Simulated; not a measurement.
## Computed properties of RuSe₂ (Pa-3)

All numbers come from a PAW code. (Simulation; no magnetic order is allowed.)

Structure: a 12-atom cell of RuSe₂ (Pa-3) from a materials database, at its r2SCAN minimum. It is cubic, Pa-3 (No. 205); a = 5.971 Å in the conventional setting, 17.74 Å³ an atom. Around Ru lie 6 Se at 2.49 Å; around Se lie 1 Se at 2.48 Å and 3 Ru at 2.49 Å.

Relaxed lattice by functional, symmetry kept:
```json
{"functional": "PBE", "k mesh": "4×4×4", "a (Å)": "5.998", "volume (Å³/atom)": "17.98"}
{"functional": "r2SCAN", "k mesh": "4×4×4", "a (Å)": "5.971", "volume (Å³/atom)": "17.74"}
{"functional": "PBEsol", "k mesh": "4×4×4", "a (Å)": "5.917", "volume (Å³/atom)": "17.26"}
{"functional": "LDA", "k mesh": "4×4×4", "a (Å)": "5.881", "volume (Å³/atom)": "16.95"}
```

Gaps on the r2SCAN cell, each the least over its mesh and the special points:

| level | k mesh | gap (eV) | kind | edges | least direct gap (eV) | rough cost |
| --- | --- | --- | --- | --- | --- | --- |
| LDA | 4×4×4 | 0.30 | indirect | Γ–X (0.83) → Γ | 0.65 | 40 core-seconds |
| PBE | 4×4×4 | 0.35 | indirect | Γ–X (0.80) → Γ | 0.70 | 110 core-seconds |
| PBE+SOC | 4×4×4 | 0.34 | indirect | Γ–X (0.83) → Γ | 0.62 | 9 core-minutes |
| r2SCAN | 4×4×4 | 0.50 | indirect | Γ–X (0.83) → Γ | 0.81 | 90 core-seconds |

PBE, PBE+SOC: smearing of 0.02 eV; the others have fixed occupations.
Wave cutoffs: 420 eV, 500 eV (r2SCAN).
Points off the special ones are mesh points or PBE's searched band edges, reused at the other levels.
Costs come from shared machines and give only the order; PBE's includes the band path. The runs had 4 threads of Arm Neoverse N1 (shared host).

r2SCAN gives an indirect gap of 0.50 eV, from Γ–X (0.83 of the way from Γ) to Γ; the least direct gap is 0.81 eV at Γ. Spin-orbit coupling changes the PBE gap by -0.01 eV, to 0.34 eV.

Spin-orbit coupling moves the least or the direct gap by up to 0.09 eV, so it is at the margin where a tenth of an eV counts. All these functionals give a gap of the same kind, indirect.

Only the levels marked +SOC include spin-orbit coupling.
